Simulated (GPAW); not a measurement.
HfCuSi2:

```
CELL_PARAMETERS angstrom
3.66138 0.00000 0.00000
0.00000 3.66138 0.00000
0.00000 0.00000 8.96353
ATOMIC_POSITIONS crystal
Hf 0.50000 0.00000 0.73415
Hf 0.00000 0.50000 0.26585
Cu 0.50000 0.50000 0.00000
Cu 0.00000 0.00000 0.00000
Si 0.00000 0.50000 0.82982
Si 0.50000 0.00000 0.17018
Si 0.00000 0.00000 0.50000
Si 0.50000 0.50000 0.50000
```

The cell comes from a database or a generator and needn't be the stable form of this composition.

* Program: GPAW 26.7.0
* Task: single point
* Functional: PBEsol
* Potentials or basis: PAW data sets generated in the run's folder for this functional
* Cutoff: 600 eV
* Basis: pw
* k mesh: 7 × 7 × 3
* Occupations: fermi-dirac, width 0.05 eV
* Spin: no spin polarisation

On this cell: pressure -0.7 GPa; largest force 0.288 eV/Å; band gap on the k mesh none (metal or under the smearing width).

The same run follows on a disturbed copy (atoms moved at random, drawn with an rms of 0.05 Å):

```xyz
8
Lattice="3.6614 0.0000 0.0000 0.0000 3.6614 0.0000 0.0000 0.0000 8.9635" Properties=species:S:1:pos:R:3 pbc="T T T"
Hf    1.8307   -0.0236    6.5847
Hf   -0.0402    1.8099    2.4008
Cu    1.7579    1.8186    0.0079
Cu   -0.0149   -0.0151   -0.0635
Si    0.0108    1.8280    7.4595
Si    1.7840    0.0126    1.5065
Si   -0.0301    0.1084    4.4653
Si    1.8449    1.8045    4.5233
```

Task: What changes?

Result: The energy (extrapolated to zero smearing) moves by +17.1 meV/atom; pressure 0.1 GPa; largest force 0.886 eV/Å; band gap on the k mesh none (metal or under the smearing width).

Forces in eV/Å, atoms in the order of the input:
```
Hf  -0.029  0.259  0.091
Hf   0.096  0.508 -0.397
Cu   0.612  0.096  0.051
Cu  -0.295  0.113  0.547
Si  -0.492 -0.218 -0.699
Si   0.185 -0.332  0.363
Si   0.198 -0.806  0.310
Si  -0.275  0.379 -0.266
```

Stress tensor (GPa, compression positive):
```
-0.48 -0.25  0.32
-0.25  0.91 -0.59
 0.32 -0.59 -0.04
```

Caveats: with these Cu and Au data sets, volumes or pressures lay over 1.5 % or 2 GPa off other programs in two to four cells of ten.

Cost: of two timed runs behind this (PBEsol single point; inputs of 8 atoms), the shorter needed 2.3 min of wall time and the longer 8.5 min, on one thread of Arm Neoverse V1. The hosts were shared with other jobs.
